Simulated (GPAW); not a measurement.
GdIn3:

```
Gd In
1.0
     4.63934    0.00000    0.00000
     0.00000    4.63934    0.00000
     0.00000    0.00000    4.63934
Gd In
1 3
Direct
  0.00000 0.00000 0.00000
  0.50000 0.50000 0.00000
  0.00000 0.50000 0.50000
  0.50000 0.00000 0.50000
```

The cell comes from a database or a generator and needn't be the stable form of this composition.

```yaml
Program: GPAW 26.7.0
Task: relaxation of cell and atoms
Functional: PBE
Dispersion: D3(BJ)
Potentials_or_basis: GPAW PAW data sets (gpaw-data 1.2.1)
Cutoff: 800 eV
Basis: pw
k_mesh: 5 × 5 × 5
Occupations: fermi-dirac, width 0.05 eV
Spin: collinear spin, ferromagnetic start
Starting_moments: "[7.0, 0.0, 0.0, 0.0] μB"
```

At the start: pressure -2.0 GPa; volume 24.96 Å³/atom.

Q: How do energy, volume and symmetry change on relaxing?

A: Over 3 steps the energy falls by 5.6 meV/atom and the volume is 24.05 Å³/atom (-3.6 %); space group Pm-3m (No. 221, to 0.05 Å); moment 6.91 μB per cell.

Step by step:
| step | energy change (eV) | largest force (eV/Å) | pressure (GPa) | volume (Å³) |
| --- | --- | --- | --- | --- |
| 1 | 0.0000 | 0.0000 | -1.96 | 99.85 |
| 2 | -0.0039 | 0.0000 | -1.79 | 99.53 |
| 3 | -0.0222 | 0.0000 | 0.11 | 96.21 |

Final structure:
```
Gd In
1.0
     4.58226    0.00000    0.00000
     0.00000    4.58226    0.00000
     0.00000    0.00000    4.58226
Gd In
1 3
Direct
  0.00000 0.00000 0.00000
  0.50000 0.50000 0.00000
  0.00000 0.50000 0.50000
  0.50000 0.00000 0.50000
```

Caveat: one-centre terms of the f shell are cut off; each step starts from the last one's moments, so a moment once lost doesn't come back; the real-space grid changes only in steps as the cell moves; without U or exact exchange the f levels are misplaced, which can shift volumes; pairwise dispersion overbinds metals, which lowers pressure and volume.

Run time: the PBE+D3(BJ) cell relaxation behind this (4 atoms in its input) took 4.7 min of wall time on one thread of Arm Neoverse V2. The host was shared with other jobs.
